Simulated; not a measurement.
Wanted: the native input for a run.

- Task: relaxation of cell and atoms
- Functional: PBEsol
- Potentials or basis: built-in PAW
- Cutoff: 420 eV (not typed: the program's choice for these potentials)
- k mesh: 7 × 7 × 7
- Occupations: fermi-dirac, width 0.05 eV
- Spin: no spin polarisation
- Target pressure: 10 GPa
- Target pressure (GPa): 10

The system is LaBi.

```
Bi La
1.0
     0.00000    3.28250    3.28250
     3.28250    0.00000    3.28250
     3.28250    3.28250    0.00000
Bi La
1 1
Cartesian
  3.2825 3.2825 3.2825
  0.0000 0.0000 0.0000
```

The input as run:

input.yaml

```yaml
crystal:
  lattice:
    - [0.0, 3.2825, 3.2825]
    - [3.2825, 0.0, 3.2825]
    - [3.2825, 3.2825, 0.0]
  atoms:
    - { symbol: Bi, position: [0.5, 0.5, 0.5] }
    - { symbol: La, position: [0.0, 0.0, 0.0] }
hamiltonian:
  xc: pbesol
  pseudopotentials: { kind: paw }
kpoints:
  mp_grid: { grid: [7, 7, 7] }
scf:
  occupations: { method: fermi_dirac, width: 0.05 }
output:
  forces: true
  stress: true
  eigenvalues: true
relax:
  f_tol: 0.01
  max_steps: 40
  cell: { stress_tol: 0.05, p_target: 10.0 }
```

Potentials or basis: built-in PAW.

Run with:

```bash
$ dft run input.yaml --threads 2 --pin off --max-ram 5632MiB --backend cpu --events-out ev --progress --plain --runs-dir out
```

It gave:

```yaml
Relaxed_volume: 30.62 Å³/atom
Relaxed_cell: a = 4.424 Å, b = 4.424 Å, c = 4.424 Å, α = 60.00°, β = 60.00°, γ = 60.00°
Space_group_after_relaxing_to_0.05_Å: Fm-3m (No. 225)
Energy_change_on_relaxing_the_enthalpy_is_what_falls: +128.3 meV/atom
Ionic_steps: 5
Pressure_after_relaxing: 10.0 GPa
Band_gap_on_the_k_mesh: none (metal or under the smearing width)
```

Caveat: the plane-wave basis is chosen anew once the cell has moved, so the energies of steps on either side of that aren't comparable; spin-orbit coupling is left out, which moves the levels of the heavy elements; the PAW data sets come from PBE, with cores solved anew for the run's functional, which leaves a small shift of forces and pressure.

Run time: 4.8 s on 2 threads of Arm Neoverse V2, with other jobs on the host, peak memory 0.36 GiB.
